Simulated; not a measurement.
**TaBiO4 — 209Bi nuclear quadrupole resonance**

Cell: an entry of the Crystallography Open Database (COD) whose atoms were relaxed with PBE, the cell held.

Space group Pnna (No. 52); a = 5.6384, b = 11.7730, c = 4.9608 Å.

```
site  Wyckoff  site symmetry       x       y       z
  Ta       4d            2..  0.3622  0.2500  0.2500
  Bi       4c            ..2  0.2500  0.0000  0.7294
  O9       8e              1  0.5845  0.9017  0.5847
 O17       8e              1  0.1402  0.3073  0.5058
```

One atom of each set is listed.

All values are calculated (DFT, PBE, plane waves and PAW, scalar-relativistic, 420 eV cutoff, Γ-centred 4×2×5 k-points, Fermi–Dirac smearing 0.02 eV), not measured.

209Bi: I = 9/2, Q = -516.0 mb (year-2017 value). Static lattice, zero field.

Q: At which frequencies do the 209Bi NQR lines lie?

A: For I = 9/2 and η = 0 the lines are |C_Q|/24 times 1, 2, 3 and 4; η shifts the lowest up most.

```tsv
site	atoms	V_zz (10²¹ V/m²)	C_Q (MHz)	η	line frequencies (MHz)
Bi	4	-39.7	495	0.17	25.6, 40.0, 61.6, 82.3
```

At this cell the principal stresses reach 5 GPa in size with PBE, which can matter for small gradients. Spin–orbit coupling is left out, which by the program's warning shifts gradients at and beside heavy atoms such as Bi by some per cent, and by up to a factor of two. Newer work puts Q(²⁰⁹Bi) near −420 mb, which would lower these couplings by about a fifth.

The run behind this (24 atoms in its input) needed 6.3 min of wall time on one thread of Arm Neoverse V1, with a peak memory of 1 GiB. Launch command: `dft run input.yaml --threads 1 --pin off --max-ram 3072MiB --backend cpu --events-out ev --progress --plain --runs-dir out`. The host was shared, so the time is rough. The program was a development build.
